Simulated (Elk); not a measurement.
**Where the states of CuI lie**

```cif
data_structure
_symmetry_space_group_name_H-M 'Fm-3m'
_symmetry_Int_Tables_number 225
_cell_length_a 5.7242
_cell_length_b 5.7242
_cell_length_c 5.7242
_cell_angle_alpha 90.000
_cell_angle_beta 90.000
_cell_angle_gamma 90.000
_cell_volume 187.56
loop_
_atom_site_label
_atom_site_type_symbol
_atom_site_symmetry_multiplicity
_atom_site_Wyckoff_symbol
_atom_site_fract_x
_atom_site_fract_y
_atom_site_fract_z
_atom_site_occupancy
Cu1 Cu 4 a 0.00000 0.00000 0.00000 1
I1 I 4 b 0.50000 0.00000 0.00000 1
```

The runs use the primitive cell with vectors (0.000, 2.862, 2.862), (2.862, 0.000, 2.862), (2.862, 2.862, 0.000) Å, to which the k mesh refers.

The cell is the one relaxed in the Materials Project (mp-1096937), not relaxed further here; entries there can be hypothetical.

No spin–orbit coupling, which matters for the heavy atoms here.

All numbers below come from DFT, PBE, all-electron APW+lo, Dirac cores, scalar-relativistic bands in Elk 11.2.3 with local patches.

Settings: a Γ-centred 10×10×10 k mesh, Fermi–Dirac smearing of 0.0272 eV, R·Kmax = 8 on the mean sphere radius, lmax = 10, no spin polarisation; no run of a second program bears this one out, and levels, gaps and moments can depend on Elk's basis and start.

States per eV and cell, averaged over 0.6 eV, from -5.5 to 3.5 eV, with energies (bin centres) from the Fermi level; empty bins are left out. The partial columns, the largest 3 alone, are parts inside the muffin-tin spheres by angular momentum, or the part between the spheres (interstitial), summed over atoms of an element.

```tsv
E (eV)	total	Cu d	interstitial	I p
-5.3	1.84	0.07	0.78	0.75
-4.8	0.73	0.05	0.29	0.31
-4.2	1.57	0.19	0.56	0.70
-3.6	3.53	0.88	0.99	1.52
-3.0	1.50	0.47	0.37	0.62
-2.4	0.39	0.21	0.07	0.10
-1.9	8.56	7.80	0.51	0.11
-1.3	5.73	4.81	0.39	0.38
-0.7	2.04	1.31	0.22	0.43
-0.1	0.89	0.49	0.11	0.25
0.5	0.16	0.01	0.06	0.01
1.0	0.27	0.01	0.10	0.03
1.6	0.43	0.02	0.16	0.06
2.2	0.79	0.04	0.28	0.13
2.8	1.07	0.05	0.42	0.15
3.3	0.67	0.02	0.31	0.07
```

Task: Which of the resolved shells contributes most within 0.3 eV of the Fermi level?

Result: Cu d, with 47 % of all states there; I p follows with 26 %.

Task: Where is the centre of the filled Cu d states between -15 eV and the top of the filled states?

Result: -1.76 eV from the Fermi level.

The Elk run behind this (2 atoms in its input) took 99 s (wall time) on one thread of Arm Neoverse N1. Command: `OMP_NUM_THREADS=1 elk`. The host was shared with other jobs.
